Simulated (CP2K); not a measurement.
AgPd:

```
Ag Pd
1.0
     4.91278    0.00000    0.00000
     4.10118    2.70475    0.00000
     4.10118    1.23061    2.40858
Ag Pd
1 1
Cartesian
  0.0000 0.0000 0.0000
  6.5576 1.9677 1.2043
```

The cell comes from a database or a generator and needn't be the stable form of this composition.

Base run:

- Program: CP2K 2026.2
- Functional: PBEsol
- Dispersion: D3
- Potentials or basis: POTENTIAL_UZH Ag GTH-PBE-q11, Pd GTH-PBE-q18; TZVP-MOLOPT-PBE-GTH basis
- Density cutoff: 6803 eV
- k mesh: 11 × 11 × 11
- Occupations: fermi-dirac, width 0.05 eV
- Spin: no spin polarisation

Its results: band gap on the k mesh none (metal or under the smearing width); pressure -8.7 GPa.

**Question.** The run is repeated on the same cell with these changes: dispersion from D3 to none. What comes out?

**Answer.** Band gap on the k mesh none (metal or under the smearing width); pressure -3.8 GPa.

Dispersion adds attraction, which lowers the pressure at fixed volume and, as a term added to the energy, leaves the levels alone.

Caveats: the potentials were made for another functional, which shifts forces and pressure; the basis of atomic orbitals isn't converged, which shifts pressures, moduli and gaps; pairwise dispersion overbinds metals, which lowers pressure and volume (some runs).

Wall time of the runs with 2 atoms in the input: PBEsol+D3 single point, 4.1 min; PBEsol single point, 4.1 min. They ran on one thread of Arm Neoverse V1. Launch command: `OMP_NUM_THREADS=1 cp2k.psmp -i agpd_scf.inp -o agpd_scf.out`. This isn't a like-for-like benchmark. The hosts were shared with other jobs.
